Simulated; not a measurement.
# HBr: the effect of exact exchange

Crystal: HBr.

```
Br H
1.0
     3.35378    0.00000    0.00000
     1.67689    4.03881    0.00000
     1.67689    0.00000    4.25440
Br H
1 1
Direct
  0.50977 0.99728 0.98875
  0.01527 0.00126 0.99653
```

The cell comes from a database or a generator and needn't be the stable form of this composition.

Alike in all runs:

```yaml
Program: an electronic-structure code
Task: single point
Functional: HSE06 form with a typed share of exact exchange
Potentials_or_basis: built-in PAW
Cutoff: "420 eV (not typed: the program's choice for these potentials)"
k_mesh: 5 × 4 × 3
Occupations: fermi-dirac, width 0.05 eV
Spin: no spin polarisation
```

Problem. One run gave: gap on the mesh 1.74 eV; pressure 0.4 GPa; largest force 1.04 eV/Å. Which exact exchange did it use?
A. 0.3
B. 0.15
C. 0.2
D. 0.05
E. 0.1

Solution. D.

```tsv
exact exchange	gap on the mesh (eV)	pressure (GPa)	largest force (eV/Å)
0.05	1.74	0.4	1.04
0.1	1.98	0.3	1.08
0.15	2.23	0.2	1.12
0.2	2.47	0.1	1.15
0.25	2.72	0.0	1.19
0.3	2.93	-0.1	1.23
```

Caveats: all runs use coarse meshes; odd divisions of the mesh miss points on the zone boundary, where band edges often lie, so the gap on the mesh can be too wide; the PAW data sets come from PBE, with cores solved anew for the run's functional, which leaves a small shift of forces and pressure; forces of over 1 eV/Å show positions far from the minimum, so gaps and moduli don't describe the material at rest; the thresholds are loose for stress.

A k mesh can miss the band edges.

Run times: 6 timed runs behind this (inputs of 2 atoms) took 26 to 39 s of wall time each (median 30 s), on 2 threads of Intel Xeon at 2.7 GHz. Launch command: `dft run input.yaml --threads 2 --pin off --max-ram 5632MiB --backend cpu --events-out ev --progress --plain --runs-dir out`. The hosts were shared with other jobs. The program was a development build.
